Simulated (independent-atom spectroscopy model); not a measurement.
# TiRu: photoelectron survey

Material: TiRu, density 8.574 g/cm³ (from a cell in the Crystallography Open Database). Simulated survey. Each area is atoms × Dirac-Hartree-Slater cross section × dipole angular factor (unpolarised light) × TPP-2M mean free path, with flat transmission and tabulated elemental binding energies, so there are no chemical shifts. The TPP-2M gap parameter is set to 0, which shortens the paths if the solid is an insulator. Listed are full shells bound by more than 14 eV, with kinetic energy above 150 eV and area above 1 % of the strongest (a doublet is listed only if both partners pass the cuts on binding and kinetic energy, and then whole if its stronger partner passes 1 %); Auger lines and the 2s levels of N, O and F are left out, and shallow levels are bands in real solids.

Input settings:

```yaml
task: "xps"
elements: ["Ti", "Ru"]
counts: [1, 1]
density: 8.574   # g/cm^3
photon_energy: 1486.7   # eV
source_analyser_angle: 90   # deg
valence_electrons: 12
tpp_gap_parameter: 0.0   # eV
```

Conditions: photon energy 1486.7 eV, 90° between source and analyser.

```tsv
binding energy (eV)	assignment	relative intensity
32.6	Ti 3p	13.2
43.2	Ru 4p3/2	18.1
46.3	Ru 4p1/2	9.3
58.7	Ti 3s	8.5
75.0	Ru 4s	9.3
280.0	Ru 3d5/2	100.0
284.2	Ru 3d3/2	69.1
453.8	Ti 2p3/2	64.9
460.2	Ti 2p1/2	33.3
461.5	Ru 3p3/2	90.2
483.3	Ru 3p1/2	44.7
560.9	Ti 2s	42.7
586.1	Ru 3s	33.7
```

Task: How do the shares of the listed intensity compare with the atomic fractions?

Result: Ru: 69.7 % of the intensity, 50.0 % of the atoms; Ti: 30.3 % of the intensity, 50.0 % of the atoms. Subshell cross sections and mean free paths differ from peak to peak.
